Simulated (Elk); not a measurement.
Compton profiles of Te2Mo (P6_3/mmc)

```
CELL_PARAMETERS angstrom
3.51820 0.00000 0.00000
-1.75910 3.04685 0.00000
0.00000 0.00000 13.97360
ATOMIC_POSITIONS crystal
Te 0.33333 0.66667 0.62100
Te 0.66667 0.33333 0.12100
Te 0.33333 0.66667 0.87900
Te 0.66667 0.33333 0.37900
Mo 0.33333 0.66667 0.25000
Mo 0.66667 0.33333 0.75000
```

Conventional cell: a = 3.518 Å, b = 3.518 Å, c = 13.974 Å, α = 90.00°, β = 90.00°, γ = 120.00°. Around Te (atom 1) lie 3 Mo at 2.72 Å. Mo (atom 5) is surrounded by 6 Te at 2.72 Å.

Computed, not measured; unless marked otherwise by LDA, all-electron APW+lo in Elk 11.2.3 with local patches, scalar-relativistic. k mesh 6×6×2, Fermi-Dirac smearing of 0.027 eV, RKmax 7.5. Cell and positions are as listed in the database, not relaxed.

The momentum density of the 92 electrons in bands (cores left out) is summed up to 8 bohr⁻¹ and integrated over planes: J(p) = ∬ ρ(p) d²p⊥, in electrons a cell per bohr⁻¹, impulse approximation, no correlation correction.

What are the directional profiles (Cartesian directions)?

```tsv
p (bohr⁻¹)	J[x]	J[y]	J[z]
0.00	33.686	33.170	33.493
0.25	31.577	31.612	31.843
0.50	27.470	27.589	27.448
0.75	21.603	21.602	21.437
1.00	15.537	15.379	15.268
1.25	11.634	11.607	11.696
1.50	9.390	9.563	9.647
1.75	8.083	8.095	8.061
2.00	6.816	6.733	6.707
2.25	5.537	5.563	5.540
2.50	4.492	4.506	4.527
2.75	3.644	3.629	3.621
3.00	2.874	2.889	2.885
3.25	2.281	2.284	2.284
3.50	1.805	1.799	1.804
3.75	1.392	1.396	1.397
4.00	1.065	1.071	1.066
```

How many electrons have |p| along the first direction under 4 bohr⁻¹, and how large is the anisotropy?

Twice the area under J[x] is 85.75 (the cutoff trims the planes, and the coarse grid in p adds an error of a per cent or so) of 92; the rest lies at higher momentum, in the tails that orthogonality to the cores and any tightly bound shells give, or beyond the cutoff. Against J[x], the largest difference is J[y] − J[x] near p = 0.00, -0.516, or -1.5 % of J(0).

Caveats: this read-out of Elk was held against a second program or published values on a few crystals only; momentum cutoff trims the tails of tight shells.

The Elk run behind this (6 atoms in its input, one SCF iteration) needed 4.4 min of wall time on 2 threads of Arm Neoverse V2. The command was `OMP_NUM_THREADS=2 elk`. The host was shared, so the time is rough.
